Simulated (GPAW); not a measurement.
# SnPt (P6_3/mmc) in GPAW: single point with PBE

Aim: the single point of SnPt with PBE.

Program: GPAW 26.7.0. These are calculated values, not measurements. Logs are shortened: lines on timing, memory, paths and dates and some standing lists are left out, and cuts for length are marked. The log counts tension as positive stress, the text compression.

## 1. Starting point

Symmetry: P6_3/mmc, No. 194, hexagonal system. The conventional cell has a = 4.101 Å, b = 4.101 Å, c = 5.441 Å, α = 90.00°, β = 90.00°, γ = 120.00°. Pt (site symmetry -3m) is surrounded by 2 Pt at 2.72 Å and 6 Sn at 2.73 Å. Sn (site symmetry -6m2) has 6 Pt at 2.73 Å as nearest neighbours.

## 2. Single point, PBE

Input file run.py:

```python
from ase import Atoms
from ase.dft.bandgap import bandgap
from ase.io import write
from ase.units import GPa
from gpaw import GPAW, PW

atoms = Atoms(['Pt', 'Pt', 'Sn', 'Sn'],
              cell=[[4.1014, 0.0, 0.0],
                    [-2.0507, 3.5519165911, 0.0],
                    [0.0, 0.0, 5.4405]],
              scaled_positions=[[0.0, 0.0, 0.5],
                                [0.0, 0.0, 0.0],
                                [0.6666666667, 0.3333333333, 0.75],
                                [0.3333333333, 0.6666666667, 0.25]],
              pbc=True)

calc = GPAW(mode=PW(500),
            xc='PBE',
            kpts={'size': (6, 6, 4), 'gamma': True},
            occupations={'name': 'fermi-dirac', 'width': 0.05},
            nbands=49,
            maxiter=120,
            txt='gpaw.txt')
atoms.calc = calc
energy = atoms.get_potential_energy()
forces = atoms.get_forces()
stress = atoms.get_stress()
calc.write('gs.gpw')
write('result.traj', atoms)
print(f'Energy: {energy:.6f} eV')
print('Forces (eV/A):')
print(forces.round(4))
print('Stress (GPa):', (stress / GPa).round(3))
print('Fermi level:', round(calc.get_fermi_level(), 4), 'eV')
print(f'Gap: {bandgap(calc)[0]:.4f} eV, direct: {bandgap(calc, direct=True)[0]:.4f} eV')
```

Potentials or basis: GPAW PAW data sets (gpaw-data 1.2.1), pw.

Command:

```bash
> OMP_NUM_THREADS=1 python run.py
```

gpaw.txt:

```text
__  _  _
 | _ |_)|_||  |
 |__||  | ||/\| - 26.7.0

Input parameters:
  mode=PW(ecut=500.0),
  kpts=MonkhorstPack(size=(6, 6, 4), gamma=True),
  maxiter=120,
  nbands=49,
  occupations=Occupations(name='fermi-dirac', width=0.05),
  xc=XC(name='PBE')

Diagonalizing LCAO Hamiltonian
Converting LCAO to pw mode

             Sn

       PtSn

       Pt

Atoms  # Å, Bohr magnetons
|   | symbol |         x |        y |        z |    initial magnetic moments |
|---|--------|-----------|----------|----------|-----------------------------|
| 0 |     Pt |  0.000000 | 0.000000 | 2.720250 | ( 0.0000,  0.0000,  0.0000) |
| 1 |     Pt |  0.000000 | 0.000000 | 0.000000 | ( 0.0000,  0.0000,  0.0000) |
| 2 |     Sn |  2.050700 | 1.183972 | 4.080375 | ( 0.0000,  0.0000,  0.0000) |
| 3 |     Sn | -0.000000 | 2.367944 | 1.360125 | ( 0.0000,  0.0000,  0.0000) |

Unit cell  # Å
| periodic |         x |        y |        z |  lengths |     angles |
|----------|-----------|----------|----------|----------|------------|
|      yes |  4.101400 | 0.000000 | 0.000000 | 4.101400 |  90.000000 |
|      yes | -2.050700 | 3.551917 | 0.000000 | 4.101400 |  90.000000 |
|      yes |  0.000000 | 0.000000 | 5.440500 | 5.440500 | 120.000000 |

Number of symmetries: 12
Symmetry operations  # r_c * U_cc + t_c -> r_c
|    | kind |            matrix            |
|----|------|------------------------------|
|  0 |  σ   |  1, 1, 0,  0,-1, 0,  0, 0, 1 |
|  1 |  S6  |  1, 1, 0, -1, 0, 0,  0, 0,-1 |
|  2 |  E   |  1, 0, 0,  0, 1, 0,  0, 0, 1 |
|  3 |  C2  |  1, 0, 0, -1,-1, 0,  0, 0,-1 |
|  4 |  C2  |  0, 1, 0,  1, 0, 0,  0, 0,-1 |
|  5 |  C3  |  0, 1, 0, -1,-1, 0,  0, 0, 1 |
|  6 |  S6  |  0,-1, 0,  1, 1, 0,  0, 0,-1 |
|  7 |  σ   |  0,-1, 0, -1, 0, 0,  0, 0, 1 |
|  8 |  σ   | -1, 0, 0,  1, 1, 0,  0, 0, 1 |
|  9 |  i   | -1, 0, 0,  0,-1, 0,  0, 0,-1 |
| 10 |  C3  | -1,-1, 0,  1, 0, 0,  0, 0, 1 |
| 11 |  C2  | -1,-1, 0,  0, 1, 0,  0, 0,-1 |

BZ-sampling:
  Number of BZ points: 144
  Number of IBZ points: 24

  Monkhorst-Pack size: [6, 6, 4]
  Monkhorst-Pack shift: [0.08333333333333333, 0.08333333333333333, 0.125]

K-points  # in reciprocal-cell coordinates
|     |                                coordinates |     weight |
|-----|--------------------------------------------|------------|
|   0 | (  0.00000000,   0.00000000,   0.00000000) | 0.00694444 |
|   1 | (  0.00000000,   0.00000000,   0.25000000) | 0.01388889 |
|   2 | (  0.00000000,   0.00000000,   0.50000000) | 0.00694444 |
|   3 | (  0.16666667,   0.00000000,  -0.25000000) | 0.04166667 |
|   4 | (  0.16666667,   0.00000000,   0.00000000) | 0.04166667 |
|   5 | (  0.16666667,   0.00000000,   0.25000000) | 0.04166667 |
|   6 | (  0.16666667,   0.00000000,   0.50000000) | 0.04166667 |
|   7 | (  0.33333333,  -0.16666667,   0.00000000) | 0.04166667 |
|   8 | (  0.33333333,  -0.16666667,   0.25000000) | 0.08333333 |
|   9 | (  0.33333333,  -0.16666667,   0.50000000) | 0.04166667 |
| ... |                                            |            |
|  23 | (  0.50000000,   0.50000000,   0.50000000) | 0.02083333 |

Plane wave coefficients: 2041
Cutoff: 500.0 eV

Spin-components: 1 (collinear spins)
Bands:           49
Projectors:      24
Spin-degeneracy: 2
Datatype:        complex128

Parallelization:
  kpt:    1
  domain: 1
  band:   1

Density:
  Valence electrons: 60.0
  Components: 1
  Grid points: [24 24 30]
  Charge: 0.0  # |e|

Potential:
  Grid points: [24 24 30]

species:
  Pt:
    name:    Platinum
    Z:       78.0
    valence: 16
    core:    62
    charge:  0.0  # [|e|]
    compensation charges:
      type: gauss
      rc: 0.41  # [Å]
      lmax: 2
    cutoffs:
      filter: 2.26  # [Å]
      core: 2.26  # [Å]
    projectors
    | kind |    occ | energy [eV] | rcut [Å] |
    |------|--------|-------------|----------|
    |   6s |  1.000 |      -5.628 |    1.307 |
    |   5p |  6.000 |     -56.051 |    1.371 |
    |   6p |  0.000 |      -0.845 |    1.371 |
    |   5d |  9.000 |      -6.153 |    1.307 |
    |    s |        |      21.583 |    1.307 |
    |    d |        |      21.058 |    1.307 |

    Using partial waves for Pt as LCAO basis

  Sn:
    name:    Tin
    Z:       50.0
    valence: 14
    core:    36
    charge:  0.0  # [|e|]
    compensation charges:
      type: gauss
      rc: 0.38  # [Å]
      lmax: 2
    cutoffs:
      filter: 2.23  # [Å]
      core: 2.35  # [Å]
    projectors
    | kind |    occ | energy [eV] | rcut [Å] |
    |------|--------|-------------|----------|
    |   5s |  2.000 |     -10.538 |    1.201 |
    |   5p |  2.000 |      -3.696 |    1.270 |
    |   4d | 10.000 |     -25.845 |    1.185 |
    |    s |        |      16.674 |    1.201 |
    |    p |        |      23.515 |    1.270 |
    |    d |        |       1.367 |    1.185 |

    Using partial waves for Sn as LCAO basis

Reference energy: -1336772.112149  # eV

eigensolver:
  PPCG
  Converge bands: occupied
  niter=2

density mixing:
  MSR1-Mixer
  Pratt-step length: 0.05
  Maximum mixing coefficient: 0.75
  Old densities: 10
  SVD Regularization: 0.005
  Good broyden scale: 1.0
  Trust region scale: 1.0
  Backstep threshold: 4.0
  History deletion threshold: 6.0
  Fourier metric: weight=20.0, sigma=0.015

occupation numbers:
  Fermi-Dirac:
    width: 0.0500  # eV

poisson solver:
  ecut: 4000.0  # eV

xc functional:
  name: PBE with 2 nearest neighbor stencil

convergence criteria:
- Maximum [total energy] change in last 3 cyles: 0.0005 eV / valence electron
- Maximum integral of absolute [dens]ity change: 0.0001 electrons / valence electron
- Maximum integral of absolute [eigenst]ate change: 4e-08 eV^2 / valence electron
maximum number of iterations: 120

SCF iterations
|iter     | |      energy | eigst |  dens |
|---------|-|-------------|-------|-------|
|iter:   1| |  -23.762771 | +0.42 |       |
|iter:   2| |  -23.770475 | -1.62 | -1.33 |
|iter:   3| |  -23.987420 | -1.33 | -1.34 |
|iter:   4| |  -23.131502 | -1.95 | -1.43 |
|iter:   5| |  -23.135827 | -3.25 | -2.33 |
|iter:   6| |  -23.127819c| -3.81 | -2.41 |
|iter:   7| |  -23.128889c| -4.01 | -2.75 |
|iter:   8| |  -23.129043c| -5.12 | -3.43 |
|iter:   9| |  -23.129051c| -6.45 | -4.19c|
|iter:  10| |  -23.129052c| -7.24 | -4.66c|
|iter:  11| |  -23.129052c| -7.87c| -5.36c|

Converged in 11 steps
Energy contributions relative to reference atoms: (reference = -1336772.112149)

Energy contributions:
  Kinetic:          12.098334
  Coulomb:         -12.641175
  Zero:             -1.115477
  External:          0.000000
  Xc:              -21.462122
  Entropy:          -0.017225
  Spinorbit:         0.000000
  ----------------------------
  Free energy:     -23.137664
  Extrapolated:    -23.129052

dipole moment: (-14.030479, -24.301503, -18.611402)  # |e|*Ang

Fermi level: 9.717
Eigenvalues  # (at kpt = [0.000, 0.000, 0.000])
| band index |      eig [eV] | occ [0-2] |
|------------|---------------|-----------|
|          0 |       -43.544 |     2.000 |
|        ... |               |           |
|         20 |         4.353 |     2.000 |
|         21 |         4.353 |     2.000 |
|         22 |         5.510 |     2.000 |
|         23 |         5.510 |     2.000 |
|         24 |         6.453 |     2.000 |
|         25 |         6.453 |     2.000 |
[... 8 lines left out ...]
|         34 |        15.053 |     0.000 |
|         35 |        15.759 |     0.000 |
|        ... |               |           |
|         48 |        24.933 |     0.000 |

No gap
No difference between direct/indirect transitions

Forces  # eV/Ang
|        x |        y |        z |
|----------|----------|----------|
|  0.00000 | -0.00000 |  0.00000 |  # Pt   0
|  0.00000 |  0.00000 |  0.00000 |  # Pt   1
| -0.00000 | -0.00000 |  0.00033 |  # Sn   2
|  0.00000 |  0.00000 | -0.00033 |  # Sn   3

Stress tensor  # eV/Ang^3
|         x |         y |         z |
|-----------|-----------|-----------|
| -0.040473 |  0.000000 |  0.000000 |
|  0.000000 | -0.040473 |  0.000000 |
|  0.000000 |  0.000000 | -0.042915 |

# Writing to gs.gpw (mode='')
```

It took 37 s on 1 thread of INTEL XEON PLATINUM 8581C at 2.30GHz (Emerald Rapids), shared host; peak memory 0.21 GiB.

What came out:

* Free energy: -23.1377 eV
* Pressure: 6.6 GPa
* Band gap on the k mesh: none (metal or under the smearing width)

Stress tensor (GPa, compression positive):
```
6.48 0.00 0.00
0.00 6.48 0.00
0.00 0.00 6.88
```

Caveat: the cutoff is short for stress and forces, so pressures can be off by a GPa or more. Spin-orbit coupling is left out, which matters for the levels of Pt.
